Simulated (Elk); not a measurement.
# HfTe2 in Elk: single point with PBE

Aim: the single point of HfTe2 with PBE.

Program: Elk 11.2.3 (patched build). These are calculated values, not measurements. Logs are shortened: lines on timing, memory, paths and dates and some standing lists are left out, and cuts for length are marked.

## 1. The cell of the first run

The cell holds a slab with vacuum, 6 atoms: a = 3.992 Å, b = 3.992 Å, c = 25.511 Å, α = 90.00°, β = 90.00°, γ = 120.00°.

## 2. Single point, PBE (the (0 0 1) slab of HfTe2, cut from the database cell, not relaxed)

Contents of elk.in:

```
tasks
  0
  33
  43
  53

xctype
  20

rgkmax
  8.0

gmaxvr
  14.0

lmaxapw
  9

lmaxo
  8

nrmtscf
  1.5

nempty
  8

epspot
  1e-06

epsengy
  1e-05

maxscl
  120

stype
  3

swidth
  0.001837466

tforce
  .true.

plot3d
  0 0 0
  1 0 0
  0 1 0
  0 0 1
  15 15 92

tshift
  .false.

sppath
  './'

avec
  7.54454286777 0.00000000000 0.00000000000
  -3.77227143378 6.53376578348 0.00000000000
  0.00000000000 0.00000000000 48.20800654833

atoms
  2
  'Te.in'
  4
  0.6666666700 0.3333333400 0.2939956856   0.000 0.000 0.000
  0.3333333300 0.6666666600 0.4303397416   0.000 0.000 0.000
  0.6666666700 0.3333333400 0.5696602584   0.000 0.000 0.000
  0.3333333300 0.6666666600 0.7060043144   0.000 0.000 0.000
  'Hf.in'
  2
  0.0000000000 0.0000000000 0.3621677136   0.000 0.000 0.000
  0.0000000000 0.0000000000 0.6378322864   0.000 0.000 0.000

ngridk
  6 6 1
```

Contents of Te.in:

```
 'Te'                                       : spsymb
 'tellurium'                                : spname
  -52.0000                                  : spzn
   232600.5708                              : spmass
  0.277350E-06    2.4600    40.9670    600    : rminsp, rmt, rmaxsp, nrmt
  17                                        : nstsp
   1   0   1   2.00000  T                   : nsp, lsp, ksp, occsp, spcore
   2   0   1   2.00000  T
   2   1   1   2.00000  T
   2   1   2   4.00000  T
   3   0   1   2.00000  T
   3   1   1   2.00000  T
   3   1   2   4.00000  T
   3   2   2   4.00000  T
   3   2   3   6.00000  T
   4   0   1   2.00000  T
   4   1   1   2.00000  T
   4   1   2   4.00000  T
   4   2   2   4.00000  F
   4   2   3   6.00000  F
   5   0   1   2.00000  F
   5   1   1   2.00000  F
   5   1   2   2.00000  F
   1                                        : apword
    0.1500   0  F                           : apwe0, apwdm, apwve
   0                                        : nlx
   5                                        : nlorb
   0   2                                    : lorbl, lorbord
    0.1500   0  F                           : lorbe0, lorbdm, lorbve
    0.1500   1  F
   1   2                                    : lorbl, lorbord
    0.1500   0  F                           : lorbe0, lorbdm, lorbve
    0.1500   1  F
   2   2                                    : lorbl, lorbord
    0.1500   0  F                           : lorbe0, lorbdm, lorbve
    0.1500   1  F
   2   2                                    : lorbl, lorbord
    0.1500   0  F                           : lorbe0, lorbdm, lorbve
   -1.5022   0  T
   0   2                                    : lorbl, lorbord
    0.1500   0  F                           : lorbe0, lorbdm, lorbve
   -0.5594   0  T
```

Contents of Hf.in:

```
 'Hf'                                       : spsymb
 'hafnium'                                  : spname
  -72.0000                                  : spzn
   325367.3659                              : spmass
  0.235702E-06    2.6500    52.7922    700    : rminsp, rmt, rmaxsp, nrmt
  21                                        : nstsp
   1   0   1   2.00000  T                   : nsp, lsp, ksp, occsp, spcore
   2   0   1   2.00000  T
   2   1   1   2.00000  T
   2   1   2   4.00000  T
   3   0   1   2.00000  T
   3   1   1   2.00000  T
   3   1   2   4.00000  T
   3   2   2   4.00000  T
   3   2   3   6.00000  T
   4   0   1   2.00000  T
   4   1   1   2.00000  T
   4   1   2   4.00000  T
   4   2   2   4.00000  T
   4   2   3   6.00000  T
   4   3   3   6.00000  F
   4   3   4   8.00000  F
   5   0   1   2.00000  F
   5   1   1   2.00000  F
   5   1   2   4.00000  F
   5   2   2   2.00000  F
   6   0   1   2.00000  F
   1                                        : apword
    0.1500   0  F                           : apwe0, apwdm, apwve
   0                                        : nlx
   7                                        : nlorb
   0   2                                    : lorbl, lorbord
    0.1500   0  F                           : lorbe0, lorbdm, lorbve
    0.1500   1  F
   1   2                                    : lorbl, lorbord
    0.1500   0  F                           : lorbe0, lorbdm, lorbve
    0.1500   1  F
   2   2                                    : lorbl, lorbord
    0.1500   0  F                           : lorbe0, lorbdm, lorbve
    0.1500   1  F
   3   2                                    : lorbl, lorbord
    0.1500   0  F                           : lorbe0, lorbdm, lorbve
    0.1500   1  F
   3   2                                    : lorbl, lorbord
    0.1500   0  F                           : lorbe0, lorbdm, lorbve
   -0.5852   0  T
   0   2                                    : lorbl, lorbord
    0.1500   0  F                           : lorbe0, lorbdm, lorbve
   -2.4529   0  T
   1   2                                    : lorbl, lorbord
    0.1500   0  F                           : lorbe0, lorbdm, lorbve
   -1.2221   0  T
```

Potentials or basis: APW+lo.

Launch:

```sh
$ OMP_NUM_THREADS=8 elk
```

INFO.OUT:

```text
┌─────────────────────────┐
│ Elk code version 11.2.3 │
└─────────────────────────┘

All units are atomic (Hartree, Bohr, etc.)

┌─────────────────────────────────────────────────┐
│ Ground-state run starting from atomic densities │
└─────────────────────────────────────────────────┘

Lattice vectors :
   7.544542868       0.000000000       0.000000000
  -3.772271434       6.533765783       0.000000000
   0.000000000       0.000000000       48.20800655

Reciprocal lattice vectors :
  0.8328119301      0.4808241920      -0.000000000
   0.000000000      0.9616483840       0.000000000
   0.000000000      -0.000000000      0.1303348916

Unit cell volume      :    2376.378782
Brillouin zone volume :   0.1043815975

Muffin-tin inner radius fraction :   0.1000000000E-01

Nuclei treated as point charges

Species : 1 (Te)
 parameters loaded from : Te.in
 name : tellurium
 nuclear charge    :   -52.00000000
 electronic charge :    52.00000000
 atomic mass :    232600.5708
 muffin-tin radius :    2.460000000
 number of radial points in muffin-tin :    897
 inner part over the whole radius :   0.9916890260E-02
 number on inner part of muffin-tin    :    645
 approximate nuclear radius :   0.8944870508E-04
 number of mesh points to nuclear radius :    339
 atomic positions (lattice), magnetic fields (Cartesian) :
  1 :  -0.33333333  0.33333334  0.29399569    0.00000000  0.00000000  0.00000000
  2 :   0.33333333 -0.33333334  0.43033974    0.00000000  0.00000000  0.00000000
  3 :  -0.33333333  0.33333334 -0.43033974    0.00000000  0.00000000  0.00000000
  4 :   0.33333333 -0.33333334 -0.29399569    0.00000000  0.00000000  0.00000000

Species : 2 (Hf)
 parameters loaded from : Hf.in
 name : hafnium
 nuclear charge    :   -72.00000000
 electronic charge :    72.00000000
 atomic mass :    325367.3659
 muffin-tin radius :    2.650000000
 number of radial points in muffin-tin :   1049
 inner part over the whole radius :   0.9846309395E-02
 number on inner part of muffin-tin    :    758
 approximate nuclear radius :   0.1000320365E-03
 number of mesh points to nuclear radius :    408
 atomic positions (lattice), magnetic fields (Cartesian) :
  1 :   0.00000000  0.00000000  0.36216771    0.00000000  0.00000000  0.00000000
  2 :   0.00000000  0.00000000 -0.36216771    0.00000000  0.00000000  0.00000000

Total number of atoms per unit cell :    6
Total muffin-tin volume :    405.3366366
 ratio of muffin-tin to unit cell volume :   0.1705690354

Spin treatment :
 spin-unpolarised

[... 151 lines left out ...]
 total charge                :    352.0000000
 error                       :   0.3709727147E-02

RMS change in Kohn-Sham potential (target) :   0.1266774292     (  0.1000000000E-05)
Absolute change in total energy (target)   :   0.1621046979     (  0.1000000000E-04)

[... 15 loops left out; their totals and residuals stand in TOTENERGY.OUT and RMSDVS.OUT ...]

┌──────────────────┐
│ Loop number : 18 │
└──────────────────┘

Energies :
 Fermi                       :     0.37203340989188E-01
 sum of occupied eigenvalues :     -35060.891482349
 electron kinetic            :      62529.474913109
 core electron kinetic       :      60779.698761784
 Coulomb                     :     -118588.40263656
 Coulomb potential           :     -95859.638622430
 nuclear-nuclear             :      10576.470050570
 electron-nuclear            :     -162512.64234889
 Madelung                    :     -70658.583325345
 xc potential                :     -1730.7277730267
 exchange                    :     -1304.6357026343
 correlation                 :     -19.907324622685
 electron entropic           :    -0.70092688722722E-03
 total energy                :     -57383.471451636
[... 12 lines left out ...]
 interstitial                :    13.77584851
 muffin-tins (core leakage)
  species : 1 (Te)
   atom 1                    :    49.61669831     (  0.8779411440E-03)
   atom 2                    :    49.61469818     (  0.8777490117E-03)
   atom 3                    :    49.61469818     (  0.8777490117E-03)
   atom 4                    :    49.61669831     (  0.8779411440E-03)
  species : 2 (Hf)
   atom 1                    :    69.88067925     ( -0.3801016391E-07)
   atom 2                    :    69.88067925     ( -0.3801016391E-07)
 total in muffin-tins        :    338.2241515
 total calculated charge     :    351.9963593
 total charge                :    352.0000000
 error                       :   0.3640669254E-02

RMS change in Kohn-Sham potential (target) :   0.7468291065E-07 (  0.1000000000E-05)
Absolute change in total energy (target)   :   0.6896305422E-05 (  0.1000000000E-04)

Convergence targets achieved

┌──────────────────┐
│ Loop number : 19 │
└──────────────────┘

Energies :
 Fermi                       :     0.37203327744334E-01
 sum of occupied eigenvalues :     -35060.891488379
 electron kinetic            :      62529.474909044
 core electron kinetic       :      60779.698759241
 Coulomb                     :     -118588.40263644
 Coulomb potential           :     -95859.638610033
 nuclear-nuclear             :      10576.470050570
 electron-nuclear            :     -162512.64236069
 Madelung                    :     -70658.583331419
 xc potential                :     -1730.7277873908
 exchange                    :     -1304.6357025757
 correlation                 :     -19.907324625533
 electron entropic           :    -0.70092687960847E-03
 total energy                :     -57383.471455519
[... 12 lines left out ...]
 interstitial                :    13.77584843
 muffin-tins (core leakage)
  species : 1 (Te)
   atom 1                    :    49.61669830     (  0.8779411416E-03)
   atom 2                    :    49.61469830     (  0.8777490122E-03)
   atom 3                    :    49.61469830     (  0.8777490122E-03)
   atom 4                    :    49.61669830     (  0.8779411416E-03)
  species : 2 (Hf)
   atom 1                    :    69.88067918     ( -0.3801044102E-07)
   atom 2                    :    69.88067918     ( -0.3801044102E-07)
 total in muffin-tins        :    338.2241516
 total calculated charge     :    351.9963593
 total charge                :    352.0000000
 error                       :   0.3640669292E-02

┌──────────────────────────────┐
│ Self-consistent loop stopped │
└──────────────────────────────┘

Warning : core states of species 1 leak from the muffin-tin :   0.8779411416E-03

Wrote STATE.OUT

Warning : forces can be off the total's slope at a low rgkmax or by a GGA

Forces :
 species :    1 (Te)
  atom :    1
   Hellmann-Feynman          :     0.00000000    0.00000000   -0.08735084
   IBS                       :    -0.00000000   -0.00000000    0.08070477
   total force               :    -0.00000000   -0.00000000   -0.00664607
   total magnitude           :     0.00664607
  atom :    2
   Hellmann-Feynman          :     0.00000000    0.00000000    0.03545461
   IBS                       :    -0.00000000    0.00000000   -0.02960966
   total force               :    -0.00000000    0.00000000    0.00584495
   total magnitude           :     0.00584495
  atom :    3
   Hellmann-Feynman          :    -0.00000000    0.00000000   -0.03545461
   IBS                       :     0.00000000    0.00000000    0.02960966
   total force               :     0.00000000    0.00000000   -0.00584495
   total magnitude           :     0.00584495
  atom :    4
   Hellmann-Feynman          :     0.00000000   -0.00000000    0.08735084
   IBS                       :    -0.00000000    0.00000000   -0.08070477
   total force               :     0.00000000   -0.00000000    0.00664607
   total magnitude           :     0.00664607
 species :    2 (Hf)
  atom :    1
   Hellmann-Feynman          :     0.00000000    0.00000000    0.01988789
   IBS                       :    -0.00000000   -0.00000000   -0.01939149
   total force               :     0.00000000    0.00000000    0.00049639
   total magnitude           :     0.00049639
  atom :    2
   Hellmann-Feynman          :    -0.00000000    0.00000000   -0.01988789
   IBS                       :     0.00000000    0.00000000    0.01939149
   total force               :    -0.00000000    0.00000000   -0.00049639
   total magnitude           :     0.00049639
```

Run time: 72 s. Hardware: 8 threads of Arm Neoverse V2, shared host; peak memory 1.4 GiB.

Results:

```yaml
Free_energy: -1561483.8059 eV
Largest_force: 0.342 eV/Å
Band_gap_on_the_k_mesh: none (metal or under the smearing width)
Work_function: 4.80 eV
Density_of_states_at_the_Fermi_level: 2.32 states/eV per cell
```

Forces in eV/Å, atoms in the order of the input:
```
Te   0.000  0.000 -0.342
Hf   0.000  0.000  0.026
Te   0.000  0.000  0.301
Te   0.000  0.000 -0.301
Hf   0.000  0.000 -0.026
Te   0.000  0.000  0.342
```

Levels at points of the mesh, in eV from the Fermi level:
```
           k point  band 55  band 56  band 57  band 58  band 59  band 60  band 61  band 62
(0.00, 0.00, 0.00)     0.16     0.16     0.22     0.22     0.83     0.83     0.83     0.83
(0.50, 0.00, 0.00)    -2.09    -1.63    -1.26    -1.15    -0.05     0.05     2.29     2.29
```

Caveat: levels beside a vacuum are less certain in this program; with lmaxo under 10 this program's forces and energies of distorted or low-symmetry cells aren't converged; forces at this basis size can be off by some per cent; some core charge leaks from the spheres. The run has no spin-orbit coupling, so splittings on Hf, Te are missing.
